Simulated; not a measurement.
**Graphite: HSE06 at the PBE geometry**

How do the levels change when part of the exchange is made exact, and what does it cost? Spin polarisation is left out. The geometry was relaxed under PBE beforehand and is kept. Exact exchange is dear, so the k-mesh is coarse, and PBE is run on the same mesh for comparison.

Computed with an electronic-structure code (DFT, plane waves (420 eV) with PBE-made PAW files, scalar-relativistic; functionals as named at each step, unless a step says otherwise).

**What is known from experiment.**

The room-temperature lattice constants, quoted from earlier experiment, are a = 2.462 Å and c = 6.707 Å [6]. X-ray diffraction on SP-1 graphite powder gives a layer spacing of 3.36 Å [8], within 0.01 Å of half that c. A static calculation should be compared with a shorter c: cooling to low temperature removes roughly 0.04 Å, and zero-point motion accounts for a further small expansion. The in-plane constant hardly changes on cooling.

The interlayer energy scatters widely, partly because its definition varies. Thermal desorption of polyaromatic hydrocarbons gives a binding energy of 52 ± 5 meV per carbon atom, which the source identifies with the interlayer cohesive energy; it derives a cleavage energy of 61 ± 5 meV/atom from this [7]. Earlier results quoted there are 43 ± 5 meV/atom from heats of wetting and 35 meV/atom from the radial deformation of multi-wall nanotubes [7]. All these routes are indirect.

Force microscopy at 22 °C in ambient air gives average cohesion energies of 0.328 ± 0.028 J/m² for normal separation and 0.361 ± 0.014 J/m² for shear; the source suggests that friction may slightly raise the shear value [4]. Earlier measurements on micrometre-sized square mesas, quoted there, gave 0.35 and 0.37 ± 0.01 J/m², while one on much smaller circular mesas was about a third lower [4]. Energies of 0.33 to 0.37 J/m² correspond to roughly 54 to 61 meV per surface atom. They belong beside a calculated cleavage energy, not the slightly smaller cost of removing one layer.

Inelastic x-ray scattering on a single crystallite of a natural flake, with a total resolution of 3 meV, places the E2g LO mode at 196.0 meV and the B2g out-of-plane optical mode at 107.6 meV, both near Γ [3]. The out-of-phase layer mode ZO′ lies at 13.6 and 23.3 meV at 0.16 and 0.4 of the way from Γ to M [3]. Extrapolation to Γ falls about 3 meV below the 15.7 meV quoted from neutron scattering, which the source regards as agreement [3]. The two finite-wavevector points make the more direct test of a calculated dispersion.

For the electronic structure, valence-band photoemission from HOPG shows features near 3.0 eV (2p-π), 6.0 eV (2p-σ+π), 8.0 eV (2p-σ) and 10.0 eV (2s-σ) [9]. These suit comparison with a cross-section-weighted density of states, not with band energies at a single k-point. The C 1s binding energy is 284.4 ± 0.05 eV [2]. Room-temperature absorption at the carbon K edge of HOPG has π* and σ* resonances around 285 and 292 eV [5]; the core hole pulls spectral weight to lower energy than in the ground-state density of empty states.

Ellipsometry on HOPG at 23 K and 543.5 nm gives n = 2.645 ± 0.030 and k = 0.964 ± 0.037 [1]. The source lists literature values from 2.15 to 2.73 for n and from 0.57 to 1.94 for k, so k in particular is poorly settled. These are effective isotropic constants, so neither should be equated with a calculated in-plane component.

Sources

[1] "Ellipsometry with polarisation analysis at cryogenic temperatures inside a vacuum chamber" (2013, arXiv:1307.5879)
[2] "Highly Boron-Doped Graphite and Diamond Synthesized From Adamantane and Ortho-Carborane under High Pressure" (2021, arXiv:2108.04709)
[3] "The phonon dispersion of graphite by inelastic x-ray scattering" (2007, arXiv:0705.2418)
[4] "Direct measurements of interfacial adhesion in 2D materials and van der Waals heterostructures in ambient air" (2020, doi:10.1038/s41467-020-19411-7)
[5] "Defect-induced magnetism in graphite through neutron irradiation" (2014, arXiv:1410.1308)
[6] "Defect topology and annihilation by cooperative cascading movement of atoms in highly neutron irradiated graphite" (2020, arXiv:2002.05975)
[7] "The interlayer cohesive energy of graphite from thermal desorption of polyaromatic hydrocarbons" (2003, arXiv:cond-mat/0308451)
[8] "Reversible Fluorination of Graphene: towards a Two-Dimensional Wide Bandgap Semiconductor" (2010, arXiv:1005.0113)
[9] "Chemical Modification of Graphene Oxide by Nitrogenation: An X-ray Absorption and Emission Spectroscopy Study" (2017, doi:10.1038/srep42235)

The runs below aren't set against these values.

## Step 1: Starting point

It takes space group P6_3/mmc (No. 194, hexagonal). The conventional cell has a = 2.467 Å, b = 2.467 Å, c = 8.527 Å, α = 90.00°, β = 90.00°, γ = 120.00°. Around C (site symmetry -6m2) lie 3 C at 1.42 Å.

Structure file:

```cif
data_structure
_symmetry_space_group_name_H-M 'P6_3/mmc'
_symmetry_Int_Tables_number 194
_cell_length_a 2.4666
_cell_length_b 2.4666
_cell_length_c 8.5267
_cell_angle_alpha 90.000
_cell_angle_beta 90.000
_cell_angle_gamma 120.000
_cell_volume 44.93
loop_
_atom_site_label
_atom_site_type_symbol
_atom_site_symmetry_multiplicity
_atom_site_Wyckoff_symbol
_atom_site_fract_x
_atom_site_fract_y
_atom_site_fract_z
_atom_site_occupancy
C1 C 2 b 0.00000 0.00000 0.25000 1
C2 C 2 c 0.33333 0.66667 0.25000 1
```

## Step 2: PBE on the coarse mesh

The run with PBE.

File input.yaml:

```yaml
crystal:
  lattice:
    - [2.4665664305, 0.0, 0.0]
    - [-1.2332832153, 2.1361091889, 0.0]
    - [0.0, 0.0, 8.5267203569]
  atoms:
    - { symbol: C, position: [0.0, 0.0, 0.25] }
    - { symbol: C, position: [1.0, 1.0, 0.75] }
    - { symbol: C, position: [0.3333333333, 0.6666666667, 0.25] }
    - { symbol: C, position: [0.6666666667, 0.3333333333, 0.75] }
hamiltonian:
  xc: pbe
  pseudopotentials:
    kind: paw
    paw:
      C: "pseudopotentials/C.paw"
basis:
  ecutwfc: 420
  fft_grid_basis: typed
kpoints:
  mp_grid: { grid: [8, 8, 2], shift: [0, 0, 0] }
magnetization:
  spin_polarized: false
scf:
  occupations: { method: fermi_dirac, width: 0.1 }
```

Standard output (excerpt; [...] marks lines left out):

```text
Warning: RAYON_NUM_THREADS=4 ignored (pool sized by the plan → 4); use --threads N
[...]
Pseudopotentials: kind: paw
Pseudopotential: C, paw, valence charge 4, recommended cutoff 420 eV (normal), <dir>
Functional definition: PBE
[...]
Crystal: 4 atoms, lattice volume = 44.926 Å³
Basis set: ecut = 420 eV, 839 PW (Γ)
Bands: 12, of which v1, the nominal top of the filled ones, is band 8 counted from 1 (7 counted from 0)
Symmetry: 24 space group operations
Space group: P63/mmc (ITA 194), of the structure as read, at distance tolerance 3.6e-5 Å
k-points: 20 of 128
[...]
SCF iter   1: F=—  HF=-1003.776664 eV  |F-HF|=—  |Δ(HF+E_count)|=         —  Δρ=4.04e-3  dr2=8.78e-3  ethr=1.77e-3  ⟨swp⟩=5.8  Hψ=1372  notcnv=0
[...]
SCF iter   6: F=-1003.775281 eV  HF=-1003.775281 eV  |F-HF|=4.78e-9  |Δ(HF+E_count)|=   9.77e-9  Δρ=7.60e-6  dr2=2.00e-8  ethr=6.25e-10  ⟨swp⟩=2.0  Hψ=480  notcnv=0
[...]
SCF converged after 6 iterations
Free energy (F): -1003.775281 eV
[...]
E sigma→0 (E₀):  -1003.775259 eV
Entropy (-TS):   -0.000044 eV (-0.011 meV/atom)
Fermi energy:    4.572142 eV
[...]
```

Run time: 0.24 s. Hardware: 4 threads of an x86-64 CPU, shared host; peak memory 0.4 GiB.

## Step 3: HSE06 on the coarse mesh

The run with HSE06.

input.yaml: that of step 2 with these lines changed.

```diff
@@ -11,3 +11,3 @@
 hamiltonian:
-  xc: pbe
+  xc: hse06
   pseudopotentials:
```

Standard output (excerpt; [...] marks lines left out):

```text
Warning: RAYON_NUM_THREADS=4 ignored (pool sized by the plan → 4); use --threads N
[...]
[... 2 set-up lines as earlier in the session ...]
Functional definition: HSE06
[...]
Crystal: 4 atoms, lattice volume = 44.926 Å³
Basis set: ecut = 420 eV, 839 PW (Γ)
Bands: 12, of which v1, the nominal top of the filled ones, is band 8 counted from 1 (7 counted from 0)
[... 2 set-up lines as earlier in the session ...]
k-points: 20 of 128
[...]
SCF iter   1: F=—  HF=-1003.774375 eV  |F-HF|=—  |Δ(HF+E_count)|=         —  Δρ=3.97e-3  dr2=8.45e-3  ethr=1.77e-3  ⟨swp⟩=8.8  Hψ=1240  notcnv=0
[...]
SCF 1 stopped early in 3 iterations: F = -1003.773156 eV  dr2 = 2.31e-5
[...]
Frozen-core exchange: fock
[...]
SCF 2 stopped early in 5 iterations: F = -1003.776545 eV  dr2 = 1.29e-6
[...]
hybrid outer 2: dexx = +2.751e-7 eV, tail = 7.46e-8 eV, Δε = 2.94e-3 eV (about 1.93e-4 eV left of the loop's levels)
hybrid SCF converged: 2 outer / 7 inner (+3 warm-up), last move |dexx| = 2.75e-7 eV, tail = 7.46e-8 eV
Stability not checked: this state was not tested for a lower state beside it, because the functional holds exact exchange (a hybrid, or Hartree-Fock), whose exchange loop this test does not read (fock_operator; see scf.lower_state_search)
Free energy (F): -1003.776656 eV
Frozen-core exchange: fock
[...]
E sigma→0 (E₀):  -1003.776653 eV
Entropy (-TS):   -0.000006 eV (-0.001 meV/atom)
Fermi energy:    4.526572 eV
[...]
--- Band table (eV; the first three rows and the last of 20) ---
  k-point 0: bands = ["-17.5100", "-17.4726", "-4.5438", "-4.0323", "0.5338", "0.5338", "0.5347", "0.5347", "7.9454", "11.4196"]
[...]
  guard bands above this table: 2 of the run's 12 bands. The solve was not asked for them (output.publish_guard_bands: true or output.eigenvalues: true publishes all)
```

It took 3 s on 4 threads of an x86-64 CPU, shared host; peak memory 0.89 GiB.

## Step 4: The functionals compared

| functional | gap on the mesh | Fermi energy (eV) | SCF cycles | exchange loops | CPU time |
| --- | --- | --- | --- | --- | --- |
| PBE | 1.90 eV | 4.572 | 6 | - | 0.51 s |
| HSE06 | 2.33 eV | 4.527 | 10 | 2 | 9.2 s |

## Step 5: Results

| quantity | value |
| --- | --- |
| PBE: gap | 1.90 eV |
| HSE06: gap | 2.33 eV |
| HSE06: SCF cycles, exchange loops | 10, 2 |
| HSE06: CPU time over that of PBE | 18 |

Exact exchange widens the gap from 1.90 eV (PBE) to 2.33 eV (HSE06). HSE06 cost 18 times the CPU time of PBE. The exchange operator of HSE06 was renewed in 2 outer loops. The cell taken over is 27 % larger than the measured one (8.82 Å³/atom, COD); without dispersion its layers, chains or molecules have drifted apart, so it no longer stands for the bulk solid. Real carbon in this structure is a semimetal; the mesh holds no K point, where the bands touch, so this gap is an artefact of the mesh. The total energies in the logs cannot be compared from one functional to another.
